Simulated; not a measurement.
Input of a run:

Contents of input.yaml:

```yaml
crystal:
  lattice:
    - [0.0, 2.23455, 2.23455]
    - [2.23455, 0.0, 2.23455]
    - [2.23455, 2.23455, 0.0]
  atoms:
    - { symbol: Nb, position: [0.0, 0.0, 0.0] }
    - { symbol: C, position: [0.5, 0.5, 0.5] }
hamiltonian:
  xc: lda
  pseudopotentials: { kind: paw }
kpoints:
  mp_grid: { grid: [10, 10, 10] }
  band_path:
    path:
      - [[0.0, 0.0, 0.0], [0.5, 0.0, 0.5], [0.5, 0.25, 0.75], [0.375, 0.375, 0.75], [0.0, 0.0, 0.0], [0.5, 0.5, 0.5], [0.625, 0.25, 0.625], [0.5, 0.25, 0.75], [0.5, 0.5, 0.5], [0.375, 0.375, 0.75]]
      - [[0.625, 0.25, 0.625], [0.5, 0.0, 0.5]]
    npoints: 14
scf:
  occupations: { method: fermi_dirac, width: 0.05 }
  n_extra_bands: 6
output:
  forces: true
  stress: true
  eigenvalues: true
  fatbands: true
  write_density: true
  write_potential: true
  elf: true
  volumetric_format: npy
```

Potentials or basis: built-in PAW.

The run is started by

```sh
$ dft run input.yaml --threads 2 --pin off --max-ram 5632MiB --backend cpu --events-out ev --progress --plain --runs-dir out
```

Q: Predict the band gap on the k mesh.

A: None (metal or under the smearing width).

Q: Predict the pressure.

A: -9.0 GPa.

Levels at the corners of the path, in eV from the Fermi level:
```
point  band 4  band 5  band 6  band 7  band 8  band 9  band 10  band 11  band 12  band 13
    Γ  -31.28  -13.22   -1.26   -1.26   -1.26   -0.14    -0.14    -0.14     0.42     0.42
    X  -31.57  -11.87   -4.13   -3.74   -1.22   -1.22     2.06     3.30     3.30     6.62
    W  -31.59  -11.04   -4.56   -4.29   -4.29    1.60     1.60     3.31     5.26     5.54
    K  -31.50  -11.13   -5.07   -4.11   -3.41   -0.24     2.55     3.48     5.66     5.99
    Γ  -31.28  -13.22   -1.26   -1.26   -1.26   -0.14    -0.14    -0.14     0.42     0.42
    L  -31.36   -9.48   -7.49   -5.05   -5.05    2.19     2.19     3.62     5.89     8.98
    U  -31.50  -11.13   -5.07   -4.11   -3.41   -0.24     2.55     3.48     5.66     5.99
    W  -31.59  -11.04   -4.56   -4.29   -4.29    1.60     1.60     3.31     5.26     5.54
    L  -31.36   -9.48   -7.49   -5.05   -5.05    2.19     2.19     3.62     5.89     8.98
    K  -31.50  -11.13   -5.07   -4.11   -3.41   -0.24     2.55     3.48     5.66     5.99
    U  -31.50  -11.13   -5.07   -4.11   -3.41   -0.24     2.55     3.48     5.66     5.99
    X  -31.57  -11.87   -4.13   -3.74   -1.22   -1.22     2.06     3.30     3.30     6.62
```

Caveat: the PAW data sets come from PBE, with cores solved anew for the run's functional, which leaves a small shift of forces and pressure.

Run time: the LDA band structure behind this (2 atoms in its input) took 1.2 s (wall time) on 2 threads of Arm Neoverse V2, with a peak memory of 0.29 GiB. The host was shared, and the program was a development build.
